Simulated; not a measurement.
Computed with DFT PBE, scalar-relativistic, plane waves, PAW. Settings: cutoff 420 eV, Γ-centred meshes no coarser than 0.19 Å⁻¹ for metals and 0.3 Å⁻¹ for insulators (2π included), Gaussian smearing.

Temperature and zero-point effects are left out. The comparison covers the computed candidates alone. The k mesh leaves about 4 meV/atom of noise in metals. No run is spin-polarised.

5 distinct structures were compared, and only named types are asked about.

Question: Which is lower for CaSi, the CrB (Ca on Cr sites) or the caesium chloride structure, and by how much?

Answer: The CrB (Ca on Cr sites) structure, by 323 meV/atom. It takes 23.8 Å³/atom against 23.1.

Time and hardware: 10 of the runs behind this (PBE cell relaxation) needed 8.6 s to 3.2 min of wall time each (median 32 s), on 1 to 2 threads of various Arm Neoverse and Intel Xeon processors. Shared hosts; development build.
